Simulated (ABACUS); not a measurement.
Crystal: Li3Sb.

```
Sb Li
1.0
     0.00000    3.27246    3.27246
     3.27246    0.00000    3.27246
     3.27246    3.27246    0.00000
Sb Li
1 3
Direct
  0.00000 0.00000 0.00000
  0.25000 0.25000 0.25000
  0.75000 0.75000 0.75000
  0.50000 0.50000 0.50000
```

The cell comes from a database or a generator and needn't be the stable form of this composition.

```yaml
Program: ABACUS 3.10.1
Task: relaxation of cell and atoms
Functional: LDA
Potentials_or_basis: GBRV ultrasoft 1.5 LDA
Cutoff: 544 eV
Density_cutoff: 4354 eV
Basis: plane waves
k_mesh: 6 × 6 × 6
Occupations: fermi-dirac, width 0.05 eV
Spin: no spin polarisation
```

At the start: pressure -2.4 GPa; volume 17.52 Å³/atom.

Q: Where does the relaxation end?

A: Over 3 steps the energy falls by 10.2 meV/atom and the volume is 16.14 Å³/atom (-7.9 %); space group Fm-3m (No. 225, to 0.05 Å).

The path:
```
step  energy change (eV)  largest force (eV/Å)  pressure (GPa)  volume (Å³)
   1              0.0000                0.0000           -2.45        70.09
   2             -0.0030                0.0000           -2.37        69.89
   3             -0.0409                0.0000            0.21        64.57
```

Final structure:
```cif
data_structure
_symmetry_space_group_name_H-M 'P 1'
_symmetry_Int_Tables_number 1
_cell_length_a 4.5033
_cell_length_b 4.5033
_cell_length_c 4.5033
_cell_angle_alpha 60.000
_cell_angle_beta 60.000
_cell_angle_gamma 60.000
_cell_volume 64.57
loop_
_atom_site_label
_atom_site_type_symbol
_atom_site_fract_x
_atom_site_fract_y
_atom_site_fract_z
_atom_site_occupancy
Sb1 Sb 0.00000 0.00000 0.00000 1
Li1 Li 0.25000 0.25000 0.25000 1
Li2 Li 0.75000 0.75000 0.75000 1
Li3 Li 0.50000 0.50000 0.50000 1
```

Caveat: there are fewer bands than atomic start orbitals, so a level may be missed at k points of high symmetry.

Timing: the LDA cell relaxation behind this (4 atoms in its input) took 36 s (wall time) on 4 MPI ranks of Intel Xeon 6975P-C (Granite Rapids). The host was shared with other jobs.
